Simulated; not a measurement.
A relaxed cell of ZrS3 is given with its symmetry left out. The cell was found from a structure generator's guess, not taken from experiment.

These are results of an electronic-structure code, DFT PBE, scalar-relativistic, plane waves, PAW, not measurements. Cutoff 420 eV, Γ-centred mesh, Gaussian smearing, no spin polarisation.

```
Zr S
1.0
     2.98368   -2.31625    0.00000
     2.98368    2.31625    0.00000
    -0.88090    0.00000    7.31984
Zr S
1 3
Direct
  0.68310 0.68310 0.92879
  0.15440 0.64037 0.67994
  0.64037 0.15440 0.67994
  0.11662 0.11662 0.08655
```

Energies over the elements count from the elements' standard structures at the same level, with no fitted energy shifts.

Q: What space group does it have?

A: Cm (No. 8). Conventional cell: a = 5.967 Å, b = 4.633 Å, c = 7.373 Å, β = 96.9°. Zr has 7 S at 2.61–2.71 Å; around S on a site of symmetry 1 lie 2 S at 2.25–2.38 Å and 2 Zr at 2.61–2.64 Å; around S on a site of symmetry m lie 3 Zr at 2.64–2.71 Å.

Q: How far does it lie from the elements in energy?

A: −0.93 eV/atom.

Q: Is it a metal?

A: Yes, bands cross the Fermi level on the 12×12×8 mesh.

The last run used a 12×12×8 mesh (in the run's order of axes) for its 4-atom cell and Gaussian smearing of 0.10 eV. No dispersion correction is applied, so the spacing and binding between layers, chains or molecules are poorly described. The reference form of S is held partly by dispersion forces, which this level lacks. Symmetry constrained the relaxation, so the result can be a saddle point. Another cell of ZrS3 relaxed alike, in P2_1/m (a Materials Project cell), lies 0.31 eV/atom lower, so this cell isn't the stable form at this level.

Wall times, where recorded: PBE single point (2 runs, 4 atoms), 3.7 to 26 s each; PBE cell relaxation (4 runs, 4 to 8 atoms), 53 s to 12 min each. They ran on one thread of Arm Neoverse V2. Launch command: `dft run input.yaml --threads 1 --pin off --max-ram 2560MiB --backend cpu --events-out ev --progress --plain --runs-dir out`. The times give a sense of scale, and aren't a controlled comparison. The hosts were shared, and the program was a development build.
